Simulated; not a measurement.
Theory: DFT r2SCAN, scalar-relativistic, plane waves, PAW.

Cutoff 500 eV; k points 6×6×6 on the computed 5-atom cell (Γ-centred); Gaussian smearing, width 0.02 eV; no spin polarisation.

Structure with the computed forces (eV/Å) in the last three columns:

```xyz
5
Lattice="5.3149 0.0000 0.0000 -2.6574 4.6028 0.0000 0.0000 0.0000 5.4602" Properties=species:S:1:pos:R:3:forces:R:3 pbc="T T T" pressure_GPa=-4.99
K     2.6574    1.5343    3.9324    0.0000    0.0000    0.0180
K     0.0000    3.0685    1.5278    0.0000    0.0000   -0.0180
Pd    0.0000    0.0000    0.0000    0.0000    0.0000    0.0000
C     0.0000    0.0000    3.3864    0.0000    0.0000   -2.3920
C     0.0000    0.0000    2.0738    0.0000    0.0000    2.3920
```

Stress tensor (GPa, compression positive):

```
 -1.99   0.00   0.00
  0.00  -1.99   0.00
  0.00   0.00 -10.99
```

Run time: the r2SCAN single point behind this (5 atoms in its input) took 20 s of wall time on one thread (processor not recorded). The program was a development build.
